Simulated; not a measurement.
Cs2InAgCl6:

```
Cs In Ag Cl
1.0
     0.00000    5.23450    5.23450
     5.23450    0.00000    5.23450
     5.23450    5.23450    0.00000
Cs In Ag Cl
2 1 1 6
Direct
  0.75000 0.75000 0.75000
  0.25000 0.25000 0.25000
  0.00000 0.00000 0.00000
  0.50000 0.50000 0.50000
  0.76021 0.76021 0.23979
  0.23979 0.23979 0.76021
  0.76021 0.23979 0.76021
  0.23979 0.76021 0.76021
  0.23979 0.76021 0.23979
  0.76021 0.23979 0.23979
```

Base run:

| Property | Result |
| --- | --- |
| Program | unnamed code |
| Functional | PBEsol |
| Potentials or basis | built-in PAW |
| Cutoff | 420 eV |
| Density cutoff | 1680 eV |
| k mesh | 4 × 4 × 4 |
| Occupations | fermi-dirac, width 0.05 eV |
| Spin | no spin polarisation |
| Hubbard terms | Ag d U = 6 eV |

Its results: band gap on the k mesh 1.73 eV, direct; pressure -0.1 GPa; largest force 0.172 eV/Å.

**Question.** The run is repeated on the same cell with these changes: hubbard terms from Ag d U = 6 eV to Ag d U = 8 eV. What comes out?

**Answer.** Band gap on the k mesh 1.85 eV, direct; pressure 0.0 GPa; largest force 0.138 eV/Å.

Caveats: spin-orbit coupling is left out, which moves the levels of the heavy elements; the PAW data sets come from PBE, with cores solved anew for the run's functional, which leaves a small shift of forces and pressure.

A k mesh can miss the band edges.

Not every run made on this cell is shown here.

Run times: of two timed runs behind this (PBEsol+U single point; inputs of 10 atoms), the shorter needed 4.5 s of wall time and the longer 4.6 s, on 4 threads of Arm Neoverse V1. Launch command: `dft run input.yaml --threads 4 --pin off --max-ram 11264MiB --backend cpu --events-out ev --progress --plain --runs-dir out`. The hosts were shared, and the program was a development build.
